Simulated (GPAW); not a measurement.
# AlP (F-43m) in GPAW: settings compared

One crystal, AlP, is run at these levels: optPBE-vdW, GLLB-SC; tasks: band structure.

All numbers are computed with GPAW 26.7.0; they aren't measurements. Logs are shortened: lines on timing, memory, paths and dates and some standing lists are left out, and cuts for length are marked. The log counts tension as positive stress, the text compression.

**Experimental background.**

A printed reference work, data compilation reports, for a bulk crystal of AlP at 4.2 K: band gap 2.505 eV (indirect).

From a printed reference work, monograph, for a bulk crystal of AlP at 300 K: band gap 2.45 eV.

The results are compared with them further down.

## (1) The structure

Symmetry: F-43m, No. 216, cubic system. The conventional cell has a = 5.451 Å, b = 5.451 Å, c = 5.451 Å, α = 90.00°, β = 90.00°, γ = 90.00°. P (site symmetry -43m) is surrounded by 4 Al at 2.36 Å. Al (site symmetry -43m) is surrounded by 4 P at 2.36 Å.

## (2) Band structure, optPBE-vdW

Contents of run.py:

```python
from ase.dft.bandgap import bandgap
from ase.io import read, write
from gpaw import GPAW, PW

atoms = read('POSCAR')

calc = GPAW(mode=PW(600),
            xc={'name': 'optPBE-vdW', 'backend': 'libvdwxc'},
            kpts={'size': (8, 8, 8), 'gamma': True},
            occupations={'name': 'fermi-dirac', 'width': 0.05},
            nbands=11,
            convergence={'density': 1e-05, 'energy': 1e-05},
            maxiter=150,
            txt='gpaw.txt')
atoms.calc = calc
energy = atoms.get_potential_energy()
forces = atoms.get_forces()
calc.write('gs.gpw')
write('result.traj', atoms)
print(f'Energy: {energy:.6f} eV')
print('Forces (eV/A):')
print(forces.round(4))
print('Fermi level:', round(calc.get_fermi_level(), 4), 'eV')
print(f'Gap: {bandgap(calc)[0]:.4f} eV, direct: {bandgap(calc, direct=True)[0]:.4f} eV')

path = atoms.cell.bandpath('GXWKGLUWLK,UX', npoints=80, eps=1e-4)
bs_calc = calc.fixed_density(kpts=path, symmetry='off', nbands=21,
                             convergence={'bands': 'CBM+6.0', 'eigenstates': 1e-6}, txt='bands.txt')
bs = bs_calc.band_structure()
bs.write('bs.json')
print(f'Gap on the path: {bandgap(bs_calc)[0]:.4f} eV')
```

Contents of POSCAR:

```
AlP
1.0
    0.0000000000      2.7255000000      2.7255000000
    2.7255000000      0.0000000000      2.7255000000
    2.7255000000      2.7255000000      0.0000000000
P Al
1 1
Direct
    0.7500000000      0.7500000000      0.7500000000
    0.0000000000      0.0000000000      0.0000000000
```

Potentials or basis: GPAW PAW data sets (gpaw-data 1.2.1), pw.

The run is started by

```sh
OMP_NUM_THREADS=1 python run.py
```

gpaw.txt:

```text
__  _  _
 | _ |_)|_||  |
 |__||  | ||/\| - 26.7.0

Input parameters:
  mode=PW(ecut=600.0),
  convergence={'density': 1e-05, 'energy': 1e-05},
  kpts=MonkhorstPack(size=(8, 8, 8), gamma=True),
  maxiter=150,
  nbands=11,
  occupations=Occupations(name='fermi-dirac', width=0.05),
  xc=XC(name='optPBE-vdW', backend='libvdwxc')

Diagonalizing LCAO Hamiltonian
Converting LCAO to pw mode

                    P

       Al

Atoms  # Å, Bohr magnetons
|   | symbol |        x |        y |        z |    initial magnetic moments |
|---|--------|----------|----------|----------|-----------------------------|
| 0 |      P | 4.088250 | 4.088250 | 4.088250 | ( 0.0000,  0.0000,  0.0000) |
| 1 |     Al | 0.000000 | 0.000000 | 0.000000 | ( 0.0000,  0.0000,  0.0000) |

Unit cell  # Å
| periodic |        x |        y |        z |  lengths |    angles |
|----------|----------|----------|----------|----------|-----------|
|      yes | 0.000000 | 2.725500 | 2.725500 | 3.854439 | 60.000000 |
|      yes | 2.725500 | 0.000000 | 2.725500 | 3.854439 | 60.000000 |
|      yes | 2.725500 | 2.725500 | 0.000000 | 3.854439 | 60.000000 |

Number of symmetries: 24
Symmetry operations  # r_c * U_cc + t_c -> r_c
|    | kind |            matrix            |
|----|------|------------------------------|
|  0 |  E   |  1, 0, 0,  0, 1, 0,  0, 0, 1 |
|  1 |  σ   |  1, 0, 0,  0, 0, 1,  0, 1, 0 |
|  2 |  σ   |  1, 0,-1,  0, 1,-1,  0, 0,-1 |
|  3 |  C3  |  1, 0,-1,  0, 0,-1,  0, 1,-1 |
|  4 |  C3  |  1,-1, 0,  0,-1, 1,  0,-1, 0 |
|  5 |  σ   |  1,-1, 0,  0,-1, 0,  0,-1, 1 |
|  6 |  σ   |  0, 1, 0,  1, 0, 0,  0, 0, 1 |
|  7 |  C3  |  0, 1, 0,  0, 0, 1,  1, 0, 0 |
|  8 |  C2  |  0, 1,-1,  1, 0,-1,  0, 0,-1 |
|  9 |  S4  |  0, 1,-1,  0, 0,-1,  1, 0,-1 |
| 10 |  C3  |  0, 0, 1,  1, 0, 0,  0, 1, 0 |
| 11 |  σ   |  0, 0, 1,  0, 1, 0,  1, 0, 0 |
| 12 |  S4  |  0, 0,-1,  1, 0,-1,  0, 1,-1 |
| 13 |  C3  |  0, 0,-1,  0, 1,-1,  1, 0,-1 |
| 14 |  S4  |  0,-1, 1,  1,-1, 0,  0,-1, 0 |
| 15 |  C2  |  0,-1, 1,  0,-1, 0,  1,-1, 0 |
| 16 |  C3  |  0,-1, 0,  1,-1, 0,  0,-1, 1 |
| 17 |  S4  |  0,-1, 0,  0,-1, 1,  1,-1, 0 |
| 18 |  S4  | -1, 1, 0, -1, 0, 1, -1, 0, 0 |
| 19 |  C3  | -1, 1, 0, -1, 0, 0, -1, 0, 1 |
| 20 |  C3  | -1, 0, 1, -1, 1, 0, -1, 0, 0 |
| 21 |  S4  | -1, 0, 1, -1, 0, 0, -1, 1, 0 |
| 22 |  σ   | -1, 0, 0, -1, 1, 0, -1, 0, 1 |
| 23 |  C2  | -1, 0, 0, -1, 0, 1, -1, 1, 0 |

BZ-sampling:
  Number of BZ points: 512
  Number of IBZ points: 29

  Monkhorst-Pack size: [8, 8, 8]
  Monkhorst-Pack shift: [0.0625, 0.0625, 0.0625]

K-points  # in reciprocal-cell coordinates
|     |                                coordinates |     weight |
|-----|--------------------------------------------|------------|
|   0 | (  0.00000000,   0.00000000,   0.00000000) | 0.00195312 |
|   1 | (  0.12500000,   0.12500000,   0.00000000) | 0.01171875 |
|   2 | (  0.12500000,   0.12500000,   0.12500000) | 0.01562500 |
|   3 | (  0.25000000,   0.12500000,   0.12500000) | 0.02343750 |
|   4 | (  0.25000000,   0.25000000,   0.00000000) | 0.01171875 |
|   5 | (  0.25000000,   0.25000000,   0.12500000) | 0.04687500 |
|   6 | (  0.25000000,   0.25000000,   0.25000000) | 0.01562500 |
|   7 | (  0.37500000,   0.25000000,  -0.37500000) | 0.04687500 |
|   8 | (  0.37500000,   0.25000000,   0.12500000) | 0.04687500 |
|   9 | (  0.37500000,   0.25000000,   0.25000000) | 0.04687500 |
| ... |                                            |            |
|  28 | (  0.50000000,   0.50000000,   0.50000000) | 0.00781250 |

Plane wave coefficients: 1365
Cutoff: 600.0 eV

Spin-components: 1 (collinear spins)
Bands:           11
Projectors:      10
Spin-degeneracy: 2
Datatype:        complex128

Parallelization:
  kpt:    1
  domain: 1
  band:   1

Density:
  Valence electrons: 8.0
  Components: 1
  Grid points: [24 24 24]
  Charge: 0.0  # |e|

Potential:
  Grid points: [24 24 24]

species:
  P:
    name:    Phosphorus
    Z:       15.0
    valence: 5
    core:    10
    charge:  0.0  # [|e|]
    compensation charges:
      type: gauss
      rc: 0.30  # [Å]
      lmax: 2
    cutoffs:
      filter: 1.69  # [Å]
      core: 1.81  # [Å]
    projectors
    | kind |    occ | energy [eV] | rcut [Å] |
    |------|--------|-------------|----------|
    |   3s |  2.000 |     -13.968 |    0.953 |
    |   3p |  3.000 |      -5.506 |    0.953 |
    |    s |        |      13.244 |    0.953 |
    |    p |        |      21.705 |    0.953 |
    |    d |        |       0.000 |    0.953 |

    Using partial waves for P as LCAO basis

  Al:
    name:    Aluminium
    Z:       13.0
    valence: 3
    core:    10
    charge:  0.0  # [|e|]
    compensation charges:
      type: gauss
      rc: 0.34  # [Å]
      lmax: 2
    cutoffs:
      filter: 1.91  # [Å]
      core: 2.36  # [Å]
    projectors
    | kind |    occ | energy [eV] | rcut [Å] |
    |------|--------|-------------|----------|
    |   3s |  2.000 |      -7.753 |    1.085 |
    |   3p |  1.000 |      -2.712 |    1.085 |
    |    s |        |      19.459 |    1.085 |
    |    p |        |      24.499 |    1.085 |
    |    d |        |       0.000 |    1.085 |

    Using partial waves for Al as LCAO basis

Reference energy: -15906.336924  # eV

eigensolver:
  PPCG
  Converge bands: occupied
  niter=2

density mixing:
  MSR1-Mixer
  Pratt-step length: 0.05
  Maximum mixing coefficient: 0.75
  Old densities: 10
  SVD Regularization: 0.005
  Good broyden scale: 1.0
  Trust region scale: 1.0
  Backstep threshold: 4.0
  History deletion threshold: 6.0
  Fourier metric: weight=20.0, sigma=0.015

occupation numbers:
  Fermi-Dirac:
    width: 0.0500  # eV

poisson solver:
  ecut: 4800.0  # eV

xc functional:
  name: vdW-optPBE with libvdwxc
  Mode: serial
  Semilocal: GGA_X_OPTPBE_VDW+LDA_C_PW with 2 nearest neighbor stencil
  Corresponding non-local functional: vdW-DF
  Local blocksize: 48 x 48 x 48
  PAW datasets: PBE

convergence criteria:
- Maximum integral of absolute [dens]ity change: 1e-05 electrons / valence electron
- Maximum [total energy] change in last 3 cyles: 1e-05 eV / valence electron
- Maximum integral of absolute [eigenst]ate change: 4e-08 eV^2 / valence electron
maximum number of iterations: 150

SCF iterations
|iter     | |      energy | eigst |  dens |
|---------|-|-------------|-------|-------|
|iter:   1| |  -26.059869 | -0.20 |       |
|iter:   2| |  -26.010448 | -2.25 | -0.76 |
|iter:   3| |  -25.813313 | -1.70 | -0.79 |
|iter:   4| |  -25.819440 | -3.29 | -1.46 |
|iter:   5| |  -25.820607 | -4.32 | -2.02 |
|iter:   6| |  -25.820726 | -5.47 | -2.68 |
|iter:   7| |  -25.820728 | -7.02 | -3.58 |
|iter:   8| |  -25.820728c| -8.08c| -4.04 |
|iter:   9| |  -25.820728c| -8.78c| -5.26c|

Converged in 9 steps
Energy contributions relative to reference atoms: (reference = -15906.336924)

Energy contributions:
  Kinetic:          16.706943
  Coulomb:         -14.544364
  Zero:             -0.030312
  External:          0.000000
  Xc:              -27.952995
  Entropy:          -0.000000
  Spinorbit:         0.000000
  ----------------------------
  Free energy:     -25.820728
  Extrapolated:    -25.820728

dipole moment: (-6.465722, -6.465722, -6.465722)  # |e|*Ang

Fermi level: 5.150
Eigenvalues  # (at kpt = [0.000, 0.000, 0.000])
| band index |      eig [eV] | occ [0-2] |
|------------|---------------|-----------|
|          0 |        -7.191 |     2.000 |
|          1 |         4.288 |     2.000 |
|          2 |         4.288 |     2.000 |
|          3 |         4.288 |     2.000 |
|          4 |         7.773 |     0.000 |
|          5 |         8.928 |     0.000 |
|          6 |         8.928 |     0.000 |
|          7 |         8.928 |     0.000 |
|          8 |        13.163 |     0.000 |
|          9 |        13.163 |     0.000 |
|         10 |        14.797 |     0.000 |

Gap: 1.705 eV
Transition (v -> c):
  (s=0, k=0, n=3, [0.00, 0.00, 0.00]) -> (s=0, k=24, n=4, [0.50, 0.50, 0.00])
Direct/indirect transitions are different
Direct gap: 3.485 eV
Transition at: (s=0, k=0, n=3, [0.00, 0.00, 0.00])

Forces  # eV/Ang
|        x |       y |        z |
|----------|---------|----------|
|  0.00000 | 0.00000 | -0.00000 |  # P    0
| -0.00000 | 0.00000 | -0.00000 |  # Al   1

# Writing to gs.gpw (mode='')
```

Run time: 25 s. Hardware: 1 thread of Arm Neoverse V2, shared host; peak memory 0.24 GiB.

Results:

- Free energy: -25.8207 eV
- Band gap on the k mesh: 1.70 eV, indirect (least direct gap 3.48 eV)
- Band gap along the path: 1.70 eV, indirect (least direct gap 3.48 eV)

Levels at the corners of the path, in eV from the valence-band top:
```tsv
point	band 1	band 2	band 3	band 4	band 5	band 6	band 7	band 8
Γ	-11.48	0.00	0.00	0.00	3.48	4.64	4.64	4.64
X	-9.14	-5.27	-2.08	-2.08	1.70	2.57	11.20	11.20
W	-9.09	-4.88	-3.14	-2.77	4.42	6.03	6.23	6.50
K	-9.17	-4.98	-3.38	-1.72	2.55	5.21	8.55	8.82
Γ	-11.48	0.00	0.00	0.00	3.48	4.64	4.64	4.64
L	-9.80	-5.48	-0.76	-0.76	2.94	4.90	4.90	8.47
U	-9.17	-4.98	-3.38	-1.72	2.55	5.21	8.55	8.82
W	-9.09	-4.88	-3.14	-2.77	4.42	6.03	6.23	6.50
L	-9.80	-5.48	-0.76	-0.76	2.94	4.90	4.90	8.47
K	-9.17	-4.98	-3.38	-1.72	2.55	5.21	8.55	8.82
U	-9.17	-4.98	-3.38	-1.72	2.55	5.21	8.55	8.82
X	-9.14	-5.27	-2.08	-2.08	1.70	2.57	11.20	11.20
```

Caveat: the PAW data sets were made with another functional, which shifts forces and pressure a little.

## (3) Band structure, GLLB-SC

Contents of run.py:

```python
from ase import Atoms
from ase.dft.bandgap import bandgap
from ase.io import write
from gpaw import GPAW, PW

atoms = Atoms(['P', 'Al'],
              cell=[[0.0, 2.7255, 2.7255],
                    [2.7255, 0.0, 2.7255],
                    [2.7255, 2.7255, 0.0]],
              scaled_positions=[[0.75, 0.75, 0.75],
                                [0.0, 0.0, 0.0]],
              pbc=True)

calc = GPAW(mode=PW(600),
            xc='GLLBSC',
            kpts={'size': (8, 8, 8), 'gamma': True},
            occupations={'name': 'fermi-dirac', 'width': 0.05},
            nbands=11,
            convergence={'density': 1e-05, 'energy': 1e-05},
            maxiter=150,
            txt='gpaw.txt')
atoms.calc = calc
energy = atoms.get_potential_energy()
calc.write('gs.gpw')
write('result.traj', atoms)
print('Fermi level:', round(calc.get_fermi_level(), 4), 'eV')
print(f'Gap: {bandgap(calc)[0]:.4f} eV, direct: {bandgap(calc, direct=True)[0]:.4f} eV')

path = atoms.cell.bandpath('GXWKGLUWLK,UX', npoints=60, eps=1e-4)
bs_calc = calc.fixed_density(kpts=path, symmetry='off', nbands=21,
                             convergence={'bands': 'CBM+6.0', 'eigenstates': 1e-6}, txt='bands.txt')
bs = bs_calc.band_structure()
bs.write('bs.json')
print(f'Gap on the path: {bandgap(bs_calc)[0]:.4f} eV')

homo, lumo = bs_calc.get_homo_lumo()
response = calc.hamiltonian.xc.response
dxc_pot = response.calculate_discontinuity_potential(homo, lumo)
ks_gap, dxc = bs_calc.hamiltonian.xc.response.calculate_discontinuity(dxc_pot)
print(f'Kohn-Sham gap {ks_gap:.4f} eV, discontinuity {dxc:.4f} eV, gap {ks_gap + dxc:.4f} eV')
```

Potentials or basis: the program's PAW data sets (release 1.2.1) made for this functional, pw.

The run is started by

```sh
OMP_NUM_THREADS=1 python run.py
```

Run time: 23 s. Hardware: 1 thread of Arm Neoverse V2, shared host; peak memory 0.21 GiB.

It converged, with:

| Property | Result |
| --- | --- |
| Band gap on the k mesh with the derivative discontinuity | 2.74 eV |
| Band gap of the Kohn-Sham levels | 1.84 eV |
| Derivative discontinuity | 0.90 eV |

Levels at the corners of the path, in eV from the valence-band top:
```
point  band 1  band 2  band 3  band 4  band 5  band 6  band 7  band 8
    Γ  -11.43    0.00    0.00    0.00    3.92    4.89    4.89    4.89
    X   -9.12   -5.10   -2.06   -2.06    1.84    2.78   11.67   11.67
    W   -9.07   -4.67   -3.15   -2.74    4.50    6.32    6.34    6.78
    K   -9.15   -4.79   -3.37   -1.70    2.72    5.37    8.79    9.04
    Γ  -11.43    0.00    0.00    0.00    3.92    4.89    4.89    4.89
    L   -9.77   -5.38   -0.74   -0.74    3.30    5.08    5.08    8.57
    U   -9.15   -4.79   -3.37   -1.70    2.72    5.37    8.79    9.04
    W   -9.07   -4.67   -3.15   -2.74    4.50    6.32    6.34    6.78
    L   -9.77   -5.38   -0.74   -0.74    3.30    5.08    5.08    8.57
    K   -9.15   -4.79   -3.37   -1.70    2.72    5.37    8.79    9.04
    U   -9.15   -4.79   -3.37   -1.70    2.72    5.37    8.79    9.04
    X   -9.12   -5.10   -2.06   -2.06    1.84    2.78   11.67   11.67
```

Caveat: the GLLB-SC gap is the Kohn-Sham gap of the path plus the derivative discontinuity; a model potential gives levels but no total energy.

## (4) How close it comes

Step 2. Against the measured gap of AlP, 2.505 eV (indirect; 4.2 K; a printed reference work, data compilation), the calculated 1.70 eV is off by -0.80 eV. The value is that of optPBE-vdW, without temperature or zero-point motion.

Step 3. Against the measured gap of AlP, 2.45 eV (300 K; a printed reference work, monograph), the calculated 2.74 eV is off by +0.29 eV. 2 values of this kind are on record (2.45 to 2.505 eV); this one was drawn at random. The value is that of GLLB-SC on a finite k mesh, which can miss the band edges, without temperature or zero-point motion.
